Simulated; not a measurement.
Method: DFT PBE, scalar-relativistic, plane waves, PAW. All cells share a 420 eV cutoff and Γ-centred k meshes spaced at most 0.3 Å⁻¹ (0.19 for metals, 2π included).

Temperature and zero-point effects are left out. The comparison covers the computed candidates alone. For metals, differences of a few meV/atom aren't resolved. Spin–orbit coupling is left out. No run is spin-polarised.

17 distinct structures were compared, and only named types are asked about.

Problem. Which is lower for Tl, the beta-tungsten (A15) or the dhcp structure, and by how much?

Solution. The dhcp structure, by 26 meV/atom. It takes 31.2 Å³/atom against 31.9.

Problem. Which is lower for Tl, the bcc or the dhcp structure, and by how much?

Solution. The bcc structure, by 11 meV/atom. It takes 31.4 Å³/atom against 31.2.

Problem. Which is lower for Tl, the samarium (9R) or the beta-tin structure, and by how much?

Solution. The samarium (9R) structure, by 82 meV/atom. It takes 31.4 Å³/atom against 33.3.

Run times: 36 of the runs behind this (PBE cell relaxation) needed 4.9 s to 24 min of wall time each (median 64 s), on 1 to 4 threads of various Arm Neoverse and Intel Xeon processors (where recorded). Some hosts were shared, so the times are rough. The program was a development build.
